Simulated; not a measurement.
A point defect in Si

All numbers below come from DFT PBEsol, scalar-relativistic, plane waves, PAW. Settings: 420 eV cutoff, 3×3×3 k-mesh, Gaussian smearing of 0.02 eV, collinear spin in charge 0 alone.

Host crystal, relaxed:

```
Si
1.0
     0.00000    2.71692    2.71692
     2.71692    0.00000    2.71692
     2.71692    2.71692    0.00000
Si
2
Direct
  0.25000 0.25000 0.25000
  0.00000 0.00000 0.00000
```

Supercell of 32 atoms, rows in host cell vectors: 1 -3 1; -3 1 1; 1 1 -3. Atoms relax at the host's cell from a start displaced at random by 0.06 Å near the defect, so other minima may exist. The cell is small, so energies carry finite-size errors of tenths of an eV. The host's Kohn–Sham gap is 0.46 eV. Atoms are taken from and returned to the elements' standard states. Charged cells are corrected for image charges with the computed static dielectric tensor (mean 13.3) and aligned with the host's potential at far atoms (alignment terms reach 0.17 eV; the program doubts the alignment in some charges, where it is up to 0.17 eV). No band-filling term is added, and the Fermi level counts from the host's valence band top.

Starting moments were lost in some runs.

The defect is an interstitial at (0.500, 0.500, 0.500) of the host cell.

```json
{"charge": "+1", "E_f at the valence band top (eV)": "-0.33", "over the neutral state (eV)": "-0.44", "moment (μB)": "0.00", "largest move (Å)": "0.08", "atoms near the site": "4 Si at 2.44 Å, 6 Si at 2.73 Å"}
{"charge": "0", "E_f at the valence band top (eV)": "0.12", "over the neutral state (eV)": "0.00", "moment (μB)": "0.00", "largest move (Å)": "0.09", "atoms near the site": "4 Si at 2.44 Å, 1 Si at 2.72 Å, 5 Si at 2.73 Å"}
{"charge": "-1", "E_f at the valence band top (eV)": "1.05", "over the neutral state (eV)": "0.93", "moment (μB)": "0.00", "largest move (Å)": "0.09", "atoms near the site": "4 Si at 2.44 Å, 3 Si at 2.72 Å, 3 Si at 2.73 Å"}
```

Among the charges computed the stable one is +1 at the valence band top, changing to 0 at 0.44 eV. In charge -1 the extra carrier would gain by moving to a band edge of the host, so it isn't bound in the gap. In charge 0, -1 the cell has partly filled bands: a level of the defect may be part filled, the carrier may sit in the host's bands, or levels may cross between the k points, so transitions that involve it are doubtful. Other sites of the defect weren't tried.

Which element is it? Judge by the nearest distance in charge 0 and covalent radii.
A. Re
B. Li
C. Cl
D. H
E. O

B. The nearest neighbour is Si at 2.44 Å, and the summed covalent radii with Si are 2.13 Å for Cl, 1.42 Å for H, 2.39 Å for Li, 1.77 Å for O, 2.62 Å for Re, so Li fits best. Bonds can miss such sums by a tenth of an ångström or more.

Time and hardware: 6 of the runs behind this took 0.85 s to 5.4 min of wall time each (median 57 s), on 1 to 4 threads of Arm Neoverse V2 (where recorded). For example: PBEsol single point (32 atoms), 5.3 s on 4 threads; PBEsol relaxation (3 runs, 33 atoms), 1.8 to 5.4 min each on 4 threads. Launch command of the longest: `dft run input.yaml --threads 4 --pin off --max-ram 10240MiB --backend cpu --events-out ev --progress --plain --runs-dir out`. The times give a sense of scale, and aren't a controlled comparison. Some machines were shared, and the program was a development build.
